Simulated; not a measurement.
# CeOF (R-3m): single point with PBE

Aim: the single point of CeOF with PBE.

All numbers are computed with an electronic-structure code; they aren't measurements. Logs are shortened: lines on timing, memory, paths and dates and some standing lists are left out, and cuts for length are marked.

## 1. Starting point

The structure is trigonal, space group R-3m (No. 166). The conventional cell has a = 3.977 Å, b = 3.977 Å, c = 20.166 Å, α = 90.00°, β = 90.00°, γ = 120.00°. Ce (site symmetry 3m) is surrounded by 4 O at 2.38 to 2.40 Å and 4 F at 2.55 to 2.60 Å. F (site symmetry 3m) has 4 Ce at 2.55 to 2.60 Å and 3 F at 2.74 Å and 3 O at 2.87 Å as nearest neighbours. Around O (site symmetry 3m) lie 4 Ce at 2.38 to 2.40 Å.

The cell comes from a database or a generator and needn't be the stable form of this composition.

## 2. Single point, PBE, collinear spin, ferromagnetic start

Input file input.yaml:

```yaml
crystal:
  lattice:
    - [1.98866948, 1.14815886, 6.72202939]
    - [-1.98866948, 1.14815886, 6.72202939]
    - [0.0, -2.29631771, 6.72202939]
  atoms:
    - { symbol: Ce, position: [0.24157333, 0.24157333, 0.24157333], spin: 2.5 }
    - { symbol: Ce, position: [0.75842667, 0.75842667, 0.75842667], spin: 2.5 }
    - { symbol: F, position: [0.37033986, 0.37033986, 0.37033986] }
    - { symbol: F, position: [0.62966014, 0.62966014, 0.62966014] }
    - { symbol: O, position: [0.12266161, 0.12266161, 0.12266161] }
    - { symbol: O, position: [0.87733839, 0.87733839, 0.87733839] }
hamiltonian:
  xc: pbe
  pseudopotentials: { kind: paw }
magnetization:
  spin_polarized: true
kpoints:
  mp_grid: { grid: [8, 8, 8] }
scf:
  occupations: { method: fermi_dirac, width: 0.05 }
output:
  forces: true
  stress: true
  eigenvalues: true
  write_density: true
  write_potential: true
  elf: true
  volumetric_format: npy
```

Potentials or basis: built-in PAW.

Launch:

```sh
$ dft run input.yaml --threads 2 --pin off --max-ram 5120MiB --backend cpu --events-out ev --progress --plain --runs-dir out
```

The log of the run:

```text
Warning: where an SCF of this run starts from atoms to list the orders of its open shells, Ce (sites 0, 1, from 0) starts with 0.97 μB on its 4f shell and 1.03 μB on its 5d shell, in the place of the 2.50 μB that the deck gives it: its open shells can hold no more by Hund's first rule. To start from spheres of the given moment, type scf.initial_density.shell_occupations: []
Warning: RAYON_NUM_THREADS=2 ignored (pool sized by the plan → 2); use --threads N
basis.fft_grid_basis auto: the FFT boxes are laid along the combinations [[1, -1, 0], [0, 1, 0], [0, -1, 1]] of the cell's own vectors, 3.977, 7.103 and 3.977 Å long. The dense box has 27×48×27 points. Along the cell's own vectors, as sized, it would have 48×48×48, 3.16 times as many. Of the 12 symmetry operations that the crystal satisfies within crystal.symmetry.tolerance (time reversal apart; of a slab, those that keep its plane) the dense box along the cell's own vectors carries 12, and the one as laid loses 8 of those. basis.fft_grid_basis: typed keeps the cell's own vectors: state it where this run's energies or levels are differenced outside the engine with another run's, or held beside a run that keeps those vectors. Those combinations have planes normal to reciprocal vector 3, as the cell's own vectors have. Each planar average written beside output.write_density, output.write_potential has a row for each plane of the box: 27. The volumetric files lie along those combinations, not along the cell's own vectors: a cube or XSF file states them, and fields.json those of NumPy files.
band count auto-derived: 44 (N_el = 50.0; filled up to band 25; 34 by the electrons, moments and atoms)
Engine: dft, aarch64-unknown-linux-gnu
Pseudopotentials: kind: paw
Pseudopotential: Ce, paw, valence charge 12, recommended cutoff 420 eV (normal), Ce.paw
Pseudopotential: F, paw, valence charge 7, recommended cutoff 420 eV (normal), F.paw
Pseudopotential: O, paw, valence charge 6, recommended cutoff 420 eV (normal), O.paw
Functional definition: PBE
  parameter kappa = 0.804
  parameter beta = 0.06672455060314922
  exchange = pbe_x(kappa = kappa, mu = beta*pi^2/3)
  correlation = pbe_c(beta = beta)
Crystal: 6 atoms, lattice volume = 92.091 Å³
Basis set: ecut = 420 eV, 1811 PW (Γ), FFT grids on a1−a2, a2, −a2+a3, exchange–correlation on 54×96×54 points (8 copies of the dense FFT grid, shifted against one another)
Bands: 44, of which v1, the nominal top of the filled ones, is band 25 counted from 1 (24 counted from 0)
Symmetry: 12 space group operations
Space group: R-3m (ITA 166), of the structure as read, at distance tolerance 4.5e-5 Å
Magnetic group: BNS 166.97 (UNI 1327), of the structure as read, at distance tolerance 4.5e-5 Å
k-points: 65 of 512
Non-local potential: Ce, projectors of the file, l = 0: 3, l = 1: 2, l = 2: 2, l = 3: 3
Non-local potential: F, projectors of the file, l = 0: 2, l = 1: 2, l = 2: 1
Non-local potential: O, projectors of the file, l = 0: 2, l = 1: 2, l = 2: 1
PAW form: soft (Blöchl's): semilocal exchange-correlation on the pseudo side does not see the compensation charge
PAW one-centre angular grid: Ce, 590 points (default); XC on 64 Gauss nodes
PAW one-centre angular grid: F, 110 points (default); XC on 64 Gauss nodes
PAW one-centre angular grid: O, 110 points (default); XC on 64 Gauss nodes
Initial density: superposition of atomic densities (chi_scale 0.1, normalization cell, long waves kept (reshape's long-wave potential 0.39 eV rms))
Starting moments: Σ|m| = 5 μB on 2 of 6 sites
Initial wavefunctions: pseudopotential atomic-orbital guess
Functional: x = pbe(κ = 0.804, μ = 0.2195149727645171), c = pbe(β = 0.06672455060314922)
SCF iter   1: F=—  HF=-15926.928362 eV  |F-HF|=—  |Δ(HF+E_count)|=         —  Δρ=1.35e-1 (↑1.32e-1 ↓1.35e-1)  dr2=7.69e1  dr2_m=9.56e-1  M=0.695 μB ∫|m|=1.135 μB  β_m=0.30  ethr=3.10e-3  ⟨swp⟩=5.9  Hψ=23702  notcnv=0  defer=5
Mixer restart at iter 1: flushing history
preconditioner: auto → Kerker (q_TF=auto, 2.464 Å⁻¹)  [metal: Δε(μ)=0.004 eV  Ē_g=12.910 eV  σ=0.050 eV  W_gap=0.02  n_scr=28 (ndim 8)  ℏωp=26.2 eV  f_vac=0.002  D(μ)=5.90/eV (n_scr^D=60)]
spin=Collinear: Kerker preconditioning applied to the charge; magnetization (m = ρ↑ − ρ↓) channel mixes plain (no charge-response kernel on spin).
SCF iter   2: F=—  HF=-15917.936311 eV  |F-HF|=—  |Δ(HF+E_count)|=    8.99e0  Δρ=6.81e-2 (↑3.92e-2 ↓6.81e-2)  dr2=1.48e1  dr2_m=3.88e-1  M=1.326 μB ∫|m|=1.541 μB  β_m=0.35  ethr=3.10e-3  ⟨swp⟩=3.7  Hψ=15274  notcnv=0  defer=155
SCF iter   3: F=—  HF=-15916.187735 eV  |F-HF|=—  |Δ(HF+E_count)|=    1.75e0  Δρ=4.17e-2 (↑2.22e-2 ↓4.17e-2)  dr2=7.32e0  dr2_m=2.27e-1  M=1.643 μB ∫|m|=1.796 μB  β_m=0.52  ethr=3.10e-3  ⟨swp⟩=3.9  Hψ=12910  notcnv=0  defer=162
SCF iter   4: F=—  HF=-15914.958878 eV  |F-HF|=—  |Δ(HF+E_count)|=    1.23e0  Δρ=1.90e-2 (↑1.90e-2 ↓1.01e-2)  dr2=2.43e0  dr2_m=8.64e-2  M=1.992 μB ∫|m|=2.088 μB  β_m=0.76  ethr=3.10e-3  ⟨swp⟩=4.0  Hψ=13015  notcnv=0  defer=162
SCF iter   5: F=—  HF=-15914.537893 eV  |F-HF|=—  |Δ(HF+E_count)|=   4.21e-1  Δρ=1.30e-2 (↑1.15e-2 ↓1.30e-2)  dr2=6.84e-1  dr2_m=1.69e-2  M=2.000 μB ∫|m|=2.104 μB  β_m=0.70  ethr=3.10e-3  ⟨swp⟩=3.5  Hψ=12101  notcnv=0  defer=162
SCF iter   6: F=—  HF=-15914.424570 eV  |F-HF|=—  |Δ(HF+E_count)|=   1.13e-1  Δρ=5.93e-3 (↑5.88e-3 ↓5.93e-3)  dr2=2.52e-1  dr2_m=9.35e-3  M=2.000 μB ∫|m|=2.102 μB  β_m=0.85  ethr=1.37e-3  ⟨swp⟩=2.7  Hψ=10090  notcnv=0  defer=160
SCF iter   7: F=—  HF=-15914.391726 eV  |F-HF|=—  |Δ(HF+E_count)|=   3.28e-2  Δρ=2.30e-3 (↑2.30e-3 ↓1.27e-3)  dr2=1.54e-2  dr2_m=6.51e-4  M=2.000 μB ∫|m|=2.101 μB  β_m=0.92  ethr=5.03e-4  ⟨swp⟩=3.7  Hψ=11571  notcnv=0  defer=160
SCF iter   8: F=—  HF=-15914.400632 eV  |F-HF|=—  |Δ(HF+E_count)|=   8.91e-3  Δρ=8.67e-4 (↑8.67e-4 ↓6.16e-4)  dr2=4.13e-3  dr2_m=7.09e-5  M=2.000 μB ∫|m|=2.101 μB  β_m=0.96  ethr=3.08e-5  ⟨swp⟩=2.0  Hψ=11955  notcnv=0  defer=160
SCF iter   9: F=—  HF=-15914.403869 eV  |F-HF|=—  |Δ(HF+E_count)|=   3.24e-3  Δρ=6.25e-4 (↑6.25e-4 ↓2.59e-4)  dr2=5.14e-4  dr2_m=5.85e-5  M=2.000 μB ∫|m|=2.102 μB  β_m=0.98  ethr=8.27e-6  ⟨swp⟩=2.1  Hψ=11193  notcnv=0  defer=160
SCF iter  10: F=—  HF=-15914.404986 eV  |F-HF|=—  |Δ(HF+E_count)|=   1.12e-3  Δρ=3.52e-4 (↑3.52e-4 ↓2.28e-4)  dr2=1.55e-4  dr2_m=1.72e-5  M=2.000 μB ∫|m|=2.103 μB  β_m=0.99  ethr=1.03e-6  ⟨swp⟩=2.0  Hψ=10977  notcnv=0  defer=160
SCF iter  11: F=—  HF=-15914.405260 eV  |F-HF|=—  |Δ(HF+E_count)|=         —  Δρ=2.67e-4 (↑2.67e-4 ↓1.92e-4)  dr2=1.05e-4  dr2_m=6.71e-6  M=2.000 μB ∫|m|=2.103 μB  β_m=0.99  ethr=3.10e-7  ⟨swp⟩=2.0  Hψ=8696  notcnv=0  defer=160
Mixer restart at iter 11: flushing history
SCF iter  12: F=—  HF=-15914.405339 eV  |F-HF|=—  |Δ(HF+E_count)|=   7.91e-5  Δρ=2.58e-4 (↑2.58e-4 ↓2.18e-4)  dr2=1.04e-4  dr2_m=4.40e-6  M=2.000 μB ∫|m|=2.103 μB  β_m=1.00  ethr=2.10e-7  ⟨swp⟩=2.0  Hψ=8606  notcnv=0  defer=160
SCF iter  13: F=—  HF=-15914.405363 eV  |F-HF|=—  |Δ(HF+E_count)|=   2.40e-5  Δρ=1.91e-4 (↑1.91e-4 ↓1.47e-4)  dr2=5.23e-5  dr2_m=3.10e-6  M=2.000 μB ∫|m|=2.103 μB  β_m=0.20  ethr=2.09e-7  ⟨swp⟩=2.0  Hψ=8573  notcnv=0  defer=160
SCF iter  14: F=—  HF=-15914.407099 eV  |F-HF|=—  |Δ(HF+E_count)|=   1.74e-3  Δρ=1.02e-4 (↑1.02e-4 ↓2.02e-5)  dr2=5.28e-6  dr2_m=2.26e-6  M=2.000 μB ∫|m|=2.103 μB  β_m=0.52  ethr=1.05e-7  ⟨swp⟩=2.0  Hψ=8817  notcnv=0  defer=160
SCF iter  15: F=—  HF=-15914.407142 eV  |F-HF|=—  |Δ(HF+E_count)|=   4.36e-5  Δρ=4.74e-5 (↑4.74e-5 ↓1.68e-5)  dr2=1.05e-6  dr2_m=5.03e-7  M=2.000 μB ∫|m|=2.103 μB  β_m=0.68  ethr=1.06e-8  ⟨swp⟩=2.1  Hψ=9248  notcnv=0  defer=160
SCF iter  16: F=—  HF=-15914.407151 eV  |F-HF|=—  |Δ(HF+E_count)|=   8.73e-6  Δρ=2.12e-5 (↑1.93e-5 ↓2.12e-5)  dr2=5.58e-7  dr2_m=1.42e-7  M=2.000 μB ∫|m|=2.103 μB  β_m=0.84  ethr=2.10e-9  ⟨swp⟩=2.7  Hψ=9951  notcnv=0  defer=160
SCF iter  17: F=—  HF=-15914.407153 eV  |F-HF|=—  |Δ(HF+E_count)|=   1.59e-6  Δρ=9.01e-6 (↑9.01e-6 ↓6.36e-6)  dr2=1.51e-7  dr2_m=6.05e-9  M=2.000 μB ∫|m|=2.103 μB  β_m=0.80  ethr=1.12e-9  ⟨swp⟩=2.0  Hψ=9095  notcnv=0  defer=160
SCF iter  18: F=-15914.407153 eV  HF=-15914.407153 eV  |F-HF|=1.14e-8  |Δ(HF+E_count)|=   5.21e-8  Δρ=2.71e-6 (↑2.71e-6 ↓1.83e-6)  dr2=2.04e-8  dr2_m=1.18e-9  M=2.000 μB ∫|m|=2.103 μB  ethr=2.00e-10  ⟨swp⟩=16.2  Hψ=38373  notcnv=0
SCF 1 converged in 18 iterations: F = -15914.407153 eV  dr2 = 2.04e-8
Symmetry: 4 space group operations
k-points: 150 of 512
Initial density: read from a saved state, or passed on in memory by an earlier SCF of this step, an earlier step, the calling program or the single point that the run made first
Starting moments: Σ|m| = 5 μB on 2 of 6 sites; this step starts from the density that it was given
Initial wavefunctions: those read from a saved state, or passed on in memory by an earlier step or the calling program
iter 1 solved again at ethr=4.08e-11 eV; its pass at ethr=2.00e-6 eV (dr2=2.04e-8 eV) is discarded
SCF iter   1: F=—  HF=-15914.407153 eV  |F-HF|=—  |Δ(HF+E_count)|=         —  Δρ=2.71e-6 (↑2.71e-6 ↓1.83e-6)  dr2=2.04e-8  dr2_m=1.18e-9  M=2.000 μB ∫|m|=2.103 μB  ethr=4.08e-11  ⟨swp⟩=1.0  Hψ=60794  notcnv=0
preconditioner: auto → Kerker (q_TF=auto, 2.464 Å⁻¹)  [metal: Δε(μ)=0.001 eV  Ē_g=13.192 eV  σ=0.050 eV  W_gap=0.01  n_scr=28 (ndim 8)  ℏωp=26.2 eV  f_vac=0.060  D(μ)=11.14/eV (n_scr^D=142)]
spin=Collinear: Kerker preconditioning applied to the charge; magnetization (m = ρ↑ − ρ↓) channel mixes plain (no charge-response kernel on spin).
SCF iter   2: F=—  HF=-15914.406681 eV  |F-HF|=—  |Δ(HF+E_count)|=   4.72e-4  Δρ=5.66e-4 (↑5.66e-4 ↓3.24e-4)  dr2=3.22e-4  dr2_m=4.54e-5  M=2.000 μB ∫|m|=2.103 μB  ethr=2.00e-6  ⟨swp⟩=1.5  Hψ=56949  notcnv=0
SCF iter   3: F=—  HF=-15914.406893 eV  |F-HF|=—  |Δ(HF+E_count)|=   2.11e-4  Δρ=1.85e-4 (↑1.85e-4 ↓9.23e-5)  dr2=5.39e-5  dr2_m=3.80e-6  M=2.000 μB ∫|m|=2.104 μB  ethr=1.68e-6  ⟨swp⟩=1.1  Hψ=34253  notcnv=0
SCF iter   4: F=—  HF=-15914.407014 eV  |F-HF|=—  |Δ(HF+E_count)|=   1.22e-4  Δρ=4.44e-5 (↑4.44e-5 ↓1.17e-5)  dr2=1.63e-6  dr2_m=4.59e-7  M=2.000 μB ∫|m|=2.103 μB  ethr=2.09e-7  ⟨swp⟩=1.1  Hψ=27643  notcnv=0
SCF iter   5: F=—  HF=-15914.407134 eV  |F-HF|=—  |Δ(HF+E_count)|=   1.19e-4  Δρ=3.16e-5 (↑3.16e-5 ↓2.77e-5)  dr2=7.62e-7  dr2_m=4.34e-7  M=2.000 μB ∫|m|=2.103 μB  ethr=1.12e-8  ⟨swp⟩=2.0  Hψ=43088  notcnv=0
SCF iter   6: F=—  HF=-15914.407152 eV  |F-HF|=—  |Δ(HF+E_count)|=   1.85e-5  Δρ=1.01e-5 (↑1.01e-5 ↓7.50e-6)  dr2=1.12e-7  dr2_m=2.12e-8  M=2.000 μB ∫|m|=2.103 μB  ethr=2.76e-9  ⟨swp⟩=2.0  Hψ=39094  notcnv=0
SCF iter   7: F=-15914.407153 eV  HF=-15914.407153 eV  |F-HF|=6.40e-9  |Δ(HF+E_count)|=   4.86e-7  Δρ=2.41e-6 (↑2.41e-6 ↓2.30e-6)  dr2=9.78e-9  dr2_m=8.54e-10  M=2.000 μB ∫|m|=2.103 μB  ethr=2.00e-10  ⟨swp⟩=2.0  Hψ=38968  notcnv=0
an SCF along what the orbitals of the run's state read of its open shells (or to have them read: on a GPU, or by another smearing), with 8 of the crystal's symmetry operations given up (150 k-points in place of 65), reached no lower state that the run goes on to. This is no proof of a minimum
SCF converged after 18 iterations
Magnetization: 1.9999 μB (25.9999 up, 24.0001 down)
Absolute magnetization: 2.1032 μB (∫|ρ↑−ρ↓|, with the PAW one-centre terms)
Spin contamination: 0.0032 ħ² per cell (⟨S²⟩ above its minimum at these occupations)
Per-site moments (μB) at R_I (Å): [(0.8913464172741768, 0.9814907735535496), (0.8913464172741766, 0.9814907735535499), (-0.0006925827822760533, 1.0510457869267458), (-0.0006925827822759874, 1.0510457869267462), (-0.018956816028615705, 0.9814907735535499), (-0.018956816028615733, 0.9814907735535496)]
Free energy (F): -15914.407153 eV
Harris-Foulkes:  -15914.407153 eV  (|F-HF|=1.14e-8)
Internal energy: -15914.317018 eV  (E = F + TS)
E sigma→0 (E₀):  -15914.362085 eV
Entropy (-TS):   -0.090135 eV (-15.022 meV/atom)
Fermi energy:    12.564516 eV
--- Per-component energies (eV) ---
  E_band       = -48.417279
  E_kinetic    = 1503.399227
  E_local      = -2560.940955  (includes V_loc(G=0)·N_el)
  E_nonlocal   = 168.562564
  E_hartree    = 932.112718
  E_xc         = -754.685685
  E_vxc        = -889.621754  (∫ρ·V_xc dr)
  E_paw        = -11677.335067  (= ΣΔE_a)
  E_vpaw       = -134.052460  (= ΣTr[D̂ρ^β])
  E_aug_tail   = 0.008963  (compensation charges beyond the density's cutoff)
  E_ewald      = -3525.438783
  E_smearing   = -0.090135  (= −TS)
  E_closure    = 0.000000  (closes the sum)
  Σ components = -15914.407153   (vs F -15914.407153, Δ=0.00e0)
--- Forces (eV/Å), atoms counted from 1 ---
  atom   1  Ce     0.00000000    -0.00000000    -0.48009178
  atom   2  Ce     0.00000000     0.00000000     0.48009178
  atom   3  F      0.00000000    -0.00000000    -0.06788595
  atom   4  F      0.00000000     0.00000000     0.06788595
  atom   5  O      0.00000000     0.00000000     0.03503494
  atom   6  O      0.00000000    -0.00000000    -0.03503494
  max |Σ_I F_I| component: 4.86e-17 eV/Å
--- Stress (GPa, compression-positive) ---
        1.072073       0.000000       0.000000
        0.000000       1.072073      -0.000000
        0.000000      -0.000000      -0.177501
  P = ⅓ Tr σ = 0.6555 GPa (6.555 kbar)
--- Band table (eV; the first three rows and the last of 130) ---
  k-point 0 ↑: bands = ["-22.7521", "-22.6108", "-13.3035", "-12.8500", "-7.8108", "-6.4627", "-5.3866", "-5.3866", "-5.2173", "-5.2154", "-5.2154", "-4.0316", "4.4789", "4.6338", "4.6338", "5.3134", "5.3134", "5.6547", "7.4378", "7.5037", "7.5037", "7.7080", "7.7080", "8.4197", "12.2113", "12.7612", "12.7612", "12.7800", "12.7800", "12.7998", "12.9721", "12.9888", "12.9888", "13.0315", "13.1006", "13.1006", "13.1254", "13.1365", "14.3328", "15.0906", "15.0906", "15.6639", "15.6639", "16.3989"]
  k-point 1 ↑: bands = ["-22.7331", "-22.6018", "-13.3006", "-12.8831", "-7.9114", "-6.8585", "-5.4182", "-5.2745", "-5.2508", "-5.2086", "-4.9705", "-3.9494", "4.5226", "4.6867", "4.7681", "5.4169", "5.4296", "5.5620", "7.3757", "7.4917", "7.5239", "7.6617", "7.8087", "8.4186", "12.2401", "12.6857", "12.7272", "12.7580", "12.7833", "12.8487", "12.9683", "12.9754", "12.9785", "13.0454", "13.0676", "13.1020", "13.1214", "13.1657", "14.7243", "14.9962", "15.1433", "15.2480", "15.8005", "16.5453"]
  k-point 2 ↑: bands = ["-22.6847", "-22.5823", "-13.2910", "-12.9681", "-8.1153", "-7.4492", "-5.4925", "-5.3766", "-5.3346", "-5.1960", "-4.3955", "-3.7496", "4.6879", "4.8066", "4.9326", "5.5151", "5.5964", "5.6439", "7.0878", "7.5085", "7.5987", "7.8156", "8.0600", "8.4185", "12.2884", "12.6093", "12.6685", "12.7001", "12.7666", "12.8505", "12.9522", "12.9526", "12.9724", "13.0302", "13.0344", "13.1113", "13.1443", "13.1852", "14.6049", "15.1199", "15.3227", "15.7228", "16.0915", "16.8470"]
  k-point 64 ↓: bands = ["-22.2708", "-22.1987", "-13.2829", "-12.8520", "-7.7716", "-6.4883", "-4.9999", "-4.9999", "-4.8973", "-4.8973", "-4.7076", "-3.9620", "4.7624", "4.7730", "4.7730", "5.2161", "5.2161", "5.7225", "7.1613", "7.5335", "7.5335", "7.6819", "7.6819", "8.2529", "13.3041", "13.3041", "13.3576", "13.3576", "13.3904", "13.4825", "13.4912", "13.5245", "13.5320", "13.5320", "13.5522", "13.5522", "13.6188", "13.8912", "15.3369", "15.3369", "15.6726", "16.0314", "16.0316", "16.0316"]
```

It took 5.3 min on 2 threads of Arm Neoverse V1, shared host; peak memory 2.9 GiB.

Results:

```yaml
Free_energy: -15914.4072 eV
Pressure: 0.7 GPa
Band_gap_on_the_k_mesh: none (metal or under the smearing width)
Net_moment: 2.00 μB per cell
Absolute_moment: 2.10 μB per cell
Site_moments: Ce +0.89; F -0.00; O -0.02 μB
```

Caveat: the magnetic or orbital state may not be the lowest; the pressure holds a Pulay correction of +0.5 GPa for the finite cutoff; spin-orbit coupling is left out, which moves the levels of the heavy elements; without U or exact exchange the f levels are misplaced, which can close gaps and shift moments and volumes. With open d or f shells a metallic result of PBE can be an artefact of self-interaction; +U or a hybrid may open a gap.
